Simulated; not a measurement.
Nb2SnC: the effect of target pressure

The system is Nb2SnC.

```
Sn Nb C
1.0
     3.28321    0.00000    0.00000
    -1.64160    2.84334    0.00000
     0.00000    0.00000   13.76861
Sn Nb C
2 4 2
Direct
  0.66667 0.33333 0.25000
  0.33333 0.66667 0.75000
  0.66667 0.33333 0.91668
  0.66667 0.33333 0.58332
  0.33333 0.66667 0.41668
  0.33333 0.66667 0.08332
  0.00000 0.00000 0.50000
  0.00000 0.00000 0.00000
```

The cell comes from a database or a generator and needn't be the stable form of this composition.

Alike in all runs:

| Property | Result |
| --- | --- |
| Program | unnamed code |
| Task | relaxation of cell and atoms |
| Functional | PBEsol |
| Potentials or basis | built-in PAW |
| Cutoff | 420 eV (not typed: the program's choice for these potentials) |
| k mesh | 9 × 9 × 2 |
| Occupations | fermi-dirac, width 0.05 eV |
| Spin | no spin polarisation |

Each run relaxes the cell or the atoms first.

| target pressure | relaxed volume (Å³/atom) |
| --- | --- |
| 0 GPa | 15.57 |
| 2 GPa | 15.39 |
| 5 GPa | 15.14 |
| 10 GPa | 14.77 |
| 20 GPa | ? |
| 30 GPa | 13.68 |

What does the run with target pressure 20 GPa give?

Relaxed volume 14.17 Å³/atom.

Worked out: In Murnaghan's law V^(-B') rises as a straight line in P. The other rows fit best with B' = 4.9, V0 = 15.57 Å³/atom and B0 = 166 GPa, which gives 14.16 Å³/atom at 20 GPa, against the run's 14.17.

Caveats: the plane-wave basis is chosen anew once the cell has moved, so the energies of steps on either side of that aren't comparable; the PAW data sets come from PBE, with cores solved anew for the run's functional, which leaves a small shift of forces and pressure.

Run times: 6 timed runs behind this (PBEsol cell relaxation; inputs of 8 atoms) took 14 to 19 s of wall time each (median 15 s), on 4 threads of Arm Neoverse V2. Launch command: `dft run input.yaml --threads 4 --pin off --max-ram 11264MiB --backend cpu --events-out ev --progress --plain --runs-dir out`. The hosts were shared, and the program was a development build.
